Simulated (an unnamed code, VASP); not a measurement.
## Two plane-wave programs on Au

```
CELL_PARAMETERS angstrom
0.00000 2.03500 2.03500
2.03500 0.00000 2.03500
2.03500 2.03500 0.00000
ATOMIC_POSITIONS crystal
Au 0.00000 0.00000 0.00000
```

Alike in both runs: task relaxation of cell and atoms; functional BLYP; k mesh 11 × 11 × 11; occupations fermi-dirac, width 0.05 eV; no spin polarisation.

|  | VASP | unnamed code |
| --- | --- | --- |
| version | VASP 6.6.1 | unnamed code |
| potentials or method | VASP PAW PBE potentials, release 64 (Au) | unnamed-code PAW |
| plane-wave cutoff (eV) | 600 | 420 |
| valence electrons in the cell | 11 | 19 |

VASP gave:

```
relaxed volume (Å³/atom)                                     : 19.49
relaxed cell length with the largest relative difference (Å) : 3.021
energy change over the relaxation (meV/atom)                 : -163
```

Task: What did the unnamed code give for the same quantities?

Result: Relaxed volume (Å³/atom): 19.41; relaxed cell length with the largest relative difference (Å): 3.017; energy change over the relaxation (meV/atom): -152.

The two sets of potentials don't hold the same shells in valence.

Caveats: the volume moved by over 15 %; the PAW data sets were made with another functional, which shifts forces and pressure a little (VASP); the volume moved by +16 % from the deposited cell, more than functionals usually miss (VASP); the plane-wave basis is chosen anew once the cell has moved, so the energies of steps on either side of that aren't comparable (unnamed code); the volume moved by +15 % from the deposited cell, more than functionals usually miss (unnamed code); the PAW data sets come from PBE, with cores solved anew for the run's functional, which leaves a small shift of forces and pressure (unnamed code). BLYP gives volumes clearly too large for solids. Spin-orbit coupling is left out, which matters for the levels of Au.

Cost of the runs:

|  | VASP | unnamed code |
| --- | --- | --- |
| wall time | not given | 2.2 s |
| run on | 1 core | 2 threads |
| processor | Intel Xeon Platinum 8488C (Sapphire Rapids) | Arm Neoverse V1 |
| launch command | `mpirun -np 1 vasp_std > vasp.out` | `dft run input.yaml --threads 2 --pin off --max-ram 5632MiB --backend cpu --events-out ev --progress --plain --runs-dir out` |

Each time is that of a single run on a host shared with other jobs, which can slow it. The unnamed code's time covers its whole relaxation, of 5 steps. The unnamed code was a development build.
